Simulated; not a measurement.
## Pressure against volume: NaI

```cif
data_structure
_symmetry_space_group_name_H-M 'Fm-3m'
_symmetry_Int_Tables_number 225
_cell_length_a 6.4728
_cell_length_b 6.4728
_cell_length_c 6.4728
_cell_angle_alpha 90.000
_cell_angle_beta 90.000
_cell_angle_gamma 90.000
_cell_volume 271.19
loop_
_atom_site_label
_atom_site_type_symbol
_atom_site_symmetry_multiplicity
_atom_site_Wyckoff_symbol
_atom_site_fract_x
_atom_site_fract_y
_atom_site_fract_z
_atom_site_occupancy
Na1 Na 4 a 0.00000 0.00000 0.00000 1
I1 I 4 b 0.50000 0.00000 0.00000 1
```

The runs use the primitive cell with vectors (0.000, 3.236, 3.236), (3.236, 0.000, 3.236), (3.236, 3.236, 0.000) Å, to which the k mesh refers.

It takes space group Fm-3m (No. 225, cubic). Conventional cell: a = 6.473 Å, b = 6.473 Å, c = 6.473 Å, α = 90.00°, β = 90.00°, γ = 90.00°. Na (site symmetry m-3m) is surrounded by 6 I at 3.24 Å. I (site symmetry m-3m) has 6 Na at 3.24 Å as nearest neighbours.

The cell is COD entry 9008681, as deposited and not checked against the literature; nothing was relaxed.

No spin–orbit coupling, which matters for the heavy atoms here.

All numbers are computed: DFT, PBE, all-electron LAPW, scalar-relativistic; DFT, PBE, PAW with the program's default frozen-core files, scalar-relativistic.

For LAPW: a Γ-centred 8×8×8 k mesh, Fermi–Dirac smearing of 0.02 eV, basis error target 1 meV/atom, no spin polarisation. PAW takes a cutoff of 420 eV at this cell. The runs share mesh, smearing and spin set-up. Plane-wave (PAW) pressures include the program's estimate of the Pulay term.

The cell above is scaled evenly, with fractional coordinates and shape held.

```
V/V(cell)  V (Å³/atom)  P, LAPW (GPa)  P, PAW (GPa)  gap on the k mesh, LAPW (eV)  free energy over the lowest listed, PAW (meV/atom)
   0.9405       31.882           1.64          1.62                          3.82                                                13.5
   0.9800       33.221           0.79          0.78                          3.70                                                 3.6
   1.0000       33.899           0.43          0.42                          3.64                                                 1.1
   1.0200       34.577           0.11          0.10                          3.59                                                 0.0
   1.0600       35.933          -0.44         -0.45                          3.50                                                 1.6
```

(1) What do Birch–Murnaghan fits to the pressures give?

## Answers

(1) LAPW: V0 = 34.82 Å³/atom, B0 = 15 GPa, B0′ = 4.7; PAW: V0 = 34.79 Å³/atom, B0 = 15 GPa, B0′ = 4.7.

Timing: 10 timed runs behind this (inputs of 2 atoms) took 3 to 11 s of wall time each (median 3.5 s), on one thread (processor not recorded). The program was a development build.
